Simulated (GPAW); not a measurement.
Pb:

```
Pb
1.0
    -1.97966    1.97966    1.97966
     1.97966   -1.97966    1.97966
     1.97966    1.97966   -1.97966
Pb
1
Direct
  0.00000 0.00000 0.00000
```

This isn't the form of Pb at room conditions, which is fcc.

```yaml
Program: GPAW 26.7.0
Task: relaxation of cell and atoms
Functional: PBEsol
Dispersion: D3
Potentials_or_basis: PAW data sets generated in the run's folder for this functional
Cutoff: 600 eV
Basis: pw
k_mesh: 9 × 9 × 9
Occupations: fermi-dirac, width 0.05 eV
Spin: no spin polarisation
```

At the start: pressure -3.3 GPa; volume 31.03 Å³/atom.

Problem. Where does the relaxation end?

Solution. Over 4 steps the energy falls by 26.7 meV/atom and the volume is 28.68 Å³/atom (-7.6 %); space group Im-3m (No. 229, to 0.05 Å).

Step by step:
| step | energy change (eV) | largest force (eV/Å) | pressure (GPa) | volume (Å³) |
| --- | --- | --- | --- | --- |
| 1 | 0.0000 | 0.0000 | -3.29 | 31.03 |
| 2 | -0.0151 | 0.0000 | -2.31 | 30.20 |
| 3 | -0.0265 | 0.0000 | 0.33 | 28.48 |
| 4 | -0.0267 | 0.0000 | -0.02 | 28.68 |

Final structure:
```cif
data_structure
_symmetry_space_group_name_H-M 'P 1'
_symmetry_Int_Tables_number 1
_cell_length_a 3.3400
_cell_length_b 3.3400
_cell_length_c 3.3400
_cell_angle_alpha 109.471
_cell_angle_beta 109.471
_cell_angle_gamma 109.471
_cell_volume 28.68
loop_
_atom_site_label
_atom_site_type_symbol
_atom_site_fract_x
_atom_site_fract_y
_atom_site_fract_z
_atom_site_occupancy
Pb1 Pb 0.00000 0.00000 0.00000 1
```

Caveat: the real-space grid changes only in steps as the cell moves; pairwise dispersion overbinds metals, which lowers pressure and volume.

Run time: the PBEsol+D3 cell relaxation behind this took 27 s of wall time on one thread of Intel Xeon 6975P-C (Granite Rapids). The host was shared with other jobs.
